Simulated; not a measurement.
## FeNi (Tetrataenite) under changes of volume

One of the cells (11.491 Å³/atom); the others are scaled copies at fixed shape and fractional positions:

```
Ni Fe
1.0
     2.53300    0.00000    0.00000
     0.00000    2.53300    0.00000
     0.00000    0.00000    3.58200
Ni Fe
1 1
Direct
  0.50000 0.50000 0.50000
  0.00000 0.00000 0.00000
```

```yaml
Program: an electronic-structure code
Functional: LDA
Potentials_or_basis: all-electron LAPW, scalar-relativistic
Cutoff: 298 eV (chosen from the basis error)
Basis_error_allowed: 0.001 eV/atom
k_mesh: 10 × 10 × 8
Occupations: fermi-dirac, width 0.05 eV
Spin: collinear spin, ferromagnetic start
Starting_moments: "[1.0, 3.0] μB"
```

```csv
volume (Å³/atom),energy over the lowest point (meV/atom),pressure (GPa),moment (μB per cell)
10.802,0.00,-8.6,3.19
11.032,14.74,-12.5,3.23
11.261,35.00,-16.0,3.25
11.491,60.17,-19.2,3.27
11.721,?,?,?
11.951,123.13,-24.3,3.31
12.181,159.74,-26.4,3.34
```

**Question.** What does the run at 11.721 Å³/atom give?

**Answer.** Energy over the lowest point 89.74 meV/atom; pressure -21.9 GPa; moment 3.29 μB per cell.

Worked out: A Birch-Murnaghan fit of order 3 (a polynomial in V^(-2/3)) to the other rows has no minimum within the range. It gives 89.76 meV/atom at 11.721 Å³/atom, against the run's 89.74, and -dE/dV = -22.0 GPa, against -21.9. A parabola through the other rows of the moment, of slope 0.095 μB per Å³/atom there, gives 3.30 μB, against the run's 3.29.

Energies are extrapolated to zero smearing.

Run times: 7 timed runs behind this (LDA single point; inputs of 2 atoms) took 30 to 37 s of wall time each (median 33 s), on 2 threads of Intel Xeon Platinum 8259CL (Skylake/Cascade Lake). Launch command: `dft run input.yaml --threads 2 --pin off --max-ram 6144MiB --backend cpu --events-out ev --progress --plain --runs-dir out`. The hosts were shared, and the program was a development build.
